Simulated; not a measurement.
**MgCl₂**

The computed numbers are results of PBEsol, scalar-relativistic (no spin polarisation) in a plane-wave PAW code at 420 eV, 10×10×6 k-mesh, Gaussian smearing of 0.05 eV. The datasets are the program's generated set soft_2.

```
CELL_PARAMETERS angstrom
3.61991 0.00000 0.00000
-1.80995 3.13493 0.00000
0.00000 0.00000 6.32350
ATOMIC_POSITIONS crystal
Mg 0.00000 0.00000 0.00000
Cl 0.33333 0.66667 0.21674
Cl 0.66667 0.33333 0.78326
```

The chain of runs began from a cell as deposited in COD, expanded in volume. The relaxation kept the space group but changed the cell's proportions, one axis by 5 % at equal volume, so the results may not describe the measured structure. The database's entry of this formula in the relaxed cell's space group, P-3m1, has axes of 3.641 × 3.641 × 5.927 Å and 22.68 Å³/atom (1982), the relaxed one 3.620 × 3.620 × 6.323 Å and 23.92.

```yaml
Space_group: P-3m1 (No. 164)
Volume: 23.92 Å³/atom
Band_gap: 5.63 eV
Smallest_direct_gap: 5.66 eV
Formation_energy_from_the_elements_0_K_uncorrected: -1.94 eV/atom
```

Formal charges Mg²⁺, Cl⁻ balance and leave closed shells on every ion, so a band insulator is expected, and the gap is 5.63 eV.

Shannon's ionic radii give a check on the bond lengths: Mg²⁺ with 6 neighbours 0.72 Å + Cl⁻ 1.81 Å (six-fold value) = 2.53 Å against a computed mean of 2.50 Å. Sums and bonds agree within 3 %, so ion sizes set the bond lengths.

Kohn–Sham gaps of semilocal functionals lie under measured ones, often by a third or more. The structure is built of weakly bound layers, and this functional has no dispersion term, so their spacing and all that hangs on it (volume, the soft elastic constants, low modes, dielectric constants) are poorly given.

Wall time of the runs with 3 atoms in the input, where recorded: PBEsol single point, 9.6 s; PBEsol fixed-volume relaxation (4 runs), 10 to 11 s each. They ran on 4 threads (processor not recorded). Launch command: `dft run input.yaml --threads 4 --pin off --max-ram 4096MiB --backend cpu --events-out ev --progress --plain --runs-dir out`. The times give a sense of scale, and aren't a controlled comparison. The program was a development build.
